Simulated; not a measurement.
# CuSiO3: the cost of one run

Method: DFT PBE+U (U_eff = 4 eV on Cu 3d), scalar-relativistic, plane waves, PAW.

The runs add the D3(BJ) dispersion term to the functional named.

### Step 1. Starting point

The structure is orthorhombic, space group Pmma (No. 51). The conventional cell has a = 8.624 Å, b = 2.852 Å, c = 4.706 Å, α = 90.00°, β = 90.00°, γ = 90.00°. Si (site symmetry mm2) has 4 O at 1.63 to 1.68 Å as nearest neighbours. Cu (site symmetry 2/m) is surrounded by 4 O at 1.93 Å. Around O (site symmetry m) lie 1 Si at 1.63 Å and 2 Cu at 1.93 Å. O (site symmetry mm2) is surrounded by 2 Si at 1.68 Å.

As a file:

```xyz
10
Lattice="8.6244 0.0000 0.0000 0.0000 2.8516 0.0000 0.0000 0.0000 4.7058" Properties=species:S:1:pos:R:3 pbc="T T T"
Si    6.4683    1.4258    4.2783
Si    2.1561    1.4258    0.4276
Cu    4.3122    0.0000    2.3529
Cu    0.0000    0.0000    2.3529
O     5.1140    1.4258    3.3774
O     3.5104    1.4258    1.3284
O     7.8226    1.4258    3.3774
O     0.8018    1.4258    1.3284
O     2.1561    0.0000    4.2519
O     6.4683    0.0000    0.4539
```

An earlier run at PBE+U (U_eff = 4 eV on Cu 3d) left this cell at 11.573 Å³/atom and -0.01 GPa (2×6×4 mesh).

### Step 2. Antiferromagnetic, in the cell as typed

File input.yaml:

```yaml
crystal:
  lattice:
    - [8.6243519843, 0.0, 0.0]
    - [0.0, 2.8515712848, 0.0]
    - [0.0, 0.0, 4.7058349814]
  atoms:
    - { symbol: Si, position: [0.75, 0.5, 0.909141979] }
    - { symbol: Si, position: [0.25, 0.5, 0.090858021] }
    - { symbol: Cu, position: [0.5, 0.0, 0.5], spin: 1.0 }
    - { symbol: Cu, position: [0.0, 0.0, 0.5], spin: -1.0 }
    - { symbol: O, position: [0.5929663332, 0.5, 0.7177148729] }
    - { symbol: O, position: [0.4070336668, 0.5, 0.2822851271] }
    - { symbol: O, position: [0.9070336668, 0.5, 0.7177148729] }
    - { symbol: O, position: [0.0929663332, 0.5, 0.2822851271] }
    - { symbol: O, position: [0.25, 0.0, 0.9035360286] }
    - { symbol: O, position: [0.75, 0.0, 0.0964639714] }
basis:
  ecutwfc: 420
  ecutrho_ratio: 4
kpoints:
  mp_grid: { grid: [2, 6, 4] }
hamiltonian:
  xc: pbe
  hubbard: { sites: [{ species: Cu, l: d, u_eff: 4.0 }] }
  dispersion: d3bj
  pseudopotentials: { kind: paw, frozen_core: stored }
scf:
  occupations: { method: gaussian, width: 0.05 }
output:
  forces: true
  stress: true
  eigenvalues: true
  populations: true
  hubbard: { sites: [{ species: Cu, l: d }] }
magnetization:
  spin_polarized: true
```

Started as:

```
$ dft run input.yaml --threads 4 --pin off --max-ram 10240MiB --backend cpu --events-out ev --progress --plain --runs-dir out
```

What time and memory should one allow on 4 threads of Intel Xeon Platinum 8375C at 2.90GHz (Ice Lake), shared host?

About 12 s, with a peak of 0.73 GiB.
